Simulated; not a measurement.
The system is InGaP2.

```
CELL_PARAMETERS angstrom
2.02737 1.17050 6.63434
-2.02737 1.17050 6.63434
0.00000 -2.34101 6.63434
ATOMIC_POSITIONS crystal
In 0.49975 0.49975 0.49975
Ga 0.99978 0.99978 0.99978
P 0.37004 0.37004 0.37004
P 0.88043 0.88043 0.88043
```

The cell comes from a database or a generator and needn't be the stable form of this composition.

Base run:

| Item | Value |
| --- | --- |
| Program | unnamed code |
| Functional | PBEsol |
| Potentials or basis | all-electron LAPW, scalar-relativistic |
| Cutoff | 249 eV |
| Density cutoff | 997 eV |
| Basis error allowed | 0.002 eV/atom |
| k mesh | 8 × 8 × 8 |
| Occupations | fermi-dirac, width 0.05 eV |
| Spin | no spin polarisation |

Its results: band gap on the k mesh 0.48 eV, direct; pressure -2.6 GPa; largest force 0.055 eV/Å.

Q: The run is repeated on the same cell with these changes: functional from PBEsol to r2SCAN. What comes out?

A: Band gap on the k mesh 0.95 eV, direct; pressure -1.9 GPa; largest force 0.049 eV/Å.

r2SCAN gives the wider gap, since meta-GGAs in the generalised Kohn-Sham scheme recover part of the derivative discontinuity.

Caveats: spin-orbit coupling is left out, which moves the levels of the heavy elements.

Not every run made on this cell is shown here.

Wall-clock times with 4 atoms in the input: PBEsol band structure, 50 s; r2SCAN band structure, 61 s. They ran on 2 threads of Intel Xeon at 2.7 GHz. Launch command: `dft run input.yaml --threads 2 --pin off --max-ram 6144MiB --backend cpu --events-out ev --progress --plain --runs-dir out`. Each time covers all that its run computed. The hosts were shared, so the times are rough. The program was a development build.
